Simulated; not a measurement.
# Ge2Mo: the effect of functional

The system is Ge2Mo.

```xyz
3
Lattice="-1.6711 1.6711 4.1203 1.6711 -1.6711 4.1203 1.6711 1.6711 -4.1203" Properties=species:S:1:pos:R:3 pbc="T T T"
Mo    0.0000    0.0000    0.0000
Ge    0.0000    0.0000    2.7880
Ge    0.0000    0.0000    5.4526
```

The cell comes from a database or a generator and needn't be the stable form of this composition.

The cell isn't the ideal one: volume scaled by 1.02.

Alike in all runs:

```yaml
Program: an electronic-structure code
Task: single point
Potentials_or_basis: all-electron LAPW, scalar-relativistic
Basis_error_allowed: 0.002 eV/atom
k_mesh: 11 × 11 × 11
Occupations: fermi-dirac, width 0.05 eV
Spin: no spin polarisation
```

```csv
functional,cutoff,pressure (GPa)
LDA,235 eV (chosen from the basis error),-8.9
PBEsol,234 eV (chosen from the basis error),-5.5
r2SCAN,234 eV (chosen from the basis error),?
```

Task: What does the run with functional r2SCAN give?

Result: Pressure -3.5 GPa.

Cost: 3 timed runs behind this (inputs of 3 atoms) needed 30 to 39 s of wall time each, on 2 threads of Arm Neoverse V1 or Arm Neoverse V2. The hosts were shared, so the times are rough. The program was a development build.
